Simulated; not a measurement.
AgCl: stiffness from a series of strains

```xyz
2
Lattice="0.0000 2.7731 2.7731 2.7731 0.0000 2.7731 2.7731 2.7731 0.0000" Properties=species:S:1:pos:R:3 pbc="T T T"
Ag    2.7731    2.7731    2.7731
Cl    0.0000    0.0000    0.0000
```

Atom numbers follow the list: Ag1, Cl2.

The geometry is COD entry 9011666, unchecked; take it as a test cell.

Level of theory: DFT, PBEsol, all-electron LAPW, scalar-relativistic.

The runs use a Γ-centred 9×9×9 k mesh, Fermi–Dirac smearing of 0.01 eV, basis error target 0.5 meV/atom, no spin polarisation.

The strain is applied along the Cartesian axes of the cell as listed (the other components stay zero). Fractional coordinates are held (clamped ions).

σ is the change of stress from the unstrained cell, whose pressure is -2.64 GPa (positive in compression); in σ tension is positive, so slopes are stress–strain coefficients at that pressure.

Only quantities that a quadratic follows smoothly over the whole series are listed; rougher ones are left out.

```csv
εzz,σzz (GPa),σxx (GPa)
-0.0200,-1.21,-0.81
-0.0100,-0.56,-0.39
0.0000,0.00,0.00
0.0200,0.87,0.70
```

(1) Fit the series and read off the stiffness at zero strain.

(2) One run, at εzz = 0.0100, is withheld. Predict its row.

## Answers

(1) Least-squares fits y = p0 + p1 x + p2 x² to the rows give σzz (GPa): p1 = 52, p2 = -430; σxx (GPa): p1 = 37.7, p2 = -140. So C11 = 52 GPa and C12 = 38 GPa, which gives B = (C11 + 2 C12)/3 = 43 GPa.

(2) The fits give 0.48, 0.36; the run gave 0.47, 0.36.

Time and hardware: 5 timed runs behind this (inputs of 2 atoms) needed 8.4 to 17 s of wall time each (median 8.8 s), on one thread of Arm Neoverse V1 or Intel Xeon 6975P-C (Granite Rapids). Launch command: `dft run input.yaml --threads 1 --pin off --max-ram 3072MiB --backend cpu --events-out ev --progress --plain --runs-dir out`. The hosts were shared, and the program was a development build.
